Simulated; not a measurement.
What DFT gives for Ga3Ni5

```yaml
crystal:
  lattice:
    - [3.79309, 3.38507, 0.00000]
    - [3.79309, -3.38507, 0.00000]
    - [0.00000, 0.00000, -3.79813]
  atoms:
    - { symbol: Ga, position: [0.26400, 0.26400, 0.50000] }
    - { symbol: Ga, position: [0.73600, 0.73600, 0.50000] }
    - { symbol: Ga, position: [0.00000, 0.00000, 0.00000] }
    - { symbol: Ni, position: [0.24200, 0.75800, 0.50000] }
    - { symbol: Ni, position: [0.75800, 0.24200, 0.50000] }
    - { symbol: Ni, position: [0.50000, 0.50000, 0.00000] }
    - { symbol: Ni, position: [0.50000, 0.00000, 0.00000] }
    - { symbol: Ni, position: [0.00000, 0.50000, 0.00000] }
```

The numbers come from plane-wave PAW DFT: r2SCAN, no spin polarisation, 500 eV, 6×6×8 Γ-centred k points, fermi-dirac occupations (width 0.1 eV). Nothing was relaxed.

(1) What is the formation energy?

(2) What do density and ELF say about some of the short contacts?

(3) Is there a gap?

(4) What does the stress say?

(5) Where is the largest force?

Origin: a database entry at a rescaled volume. Caveats: no spin polarisation, so a magnetic state may lie lower.

Results:

(1) -0.32 eV an atom against the elements' usual phases (free molecules for gases, crystals otherwise, with no correction for O₂ or N₂), so it is bound against them; other compounds may still compete. Relaxing would lower it.

(2) Ga–Ni at 2.50 Å: least valence density 0.31 e/Å³ and ELF 0.30 there. Ni–Ni at 2.54 Å: least valence density 0.29 e/Å³ and ELF 0.26 there. Ga–Ga at 2.76 Å: least valence density 0.24 e/Å³ and ELF 0.38 there. These are pseudo-fields; inside the PAW spheres they differ from the all-electron ones.

(3) It is a metal, with about 3.6 states/eV a cell as the mean within 0.25 eV of the Fermi level, mostly Ni d (75 %) and Ga p (18 %).

(4) The pressure is -9.9 GPa (compression positive), so with the atoms held at these fractions the cell would first shrink. The principal stresses -11.1, -9.6, -9.2 GPa differ, so its shape would change too.

(5) The largest is on Ga1 (and as large on other atoms): 0.60 eV/Å, components (0.60, 0.00, 0.00). It makes 44° with the line to a nearest neighbour, Ni4 at 2.50 Å, pointing towards it.

Cost: the run behind this (8 atoms in its input) took 2.7 min (wall time) on one thread (processor not recorded). The program was a development build.
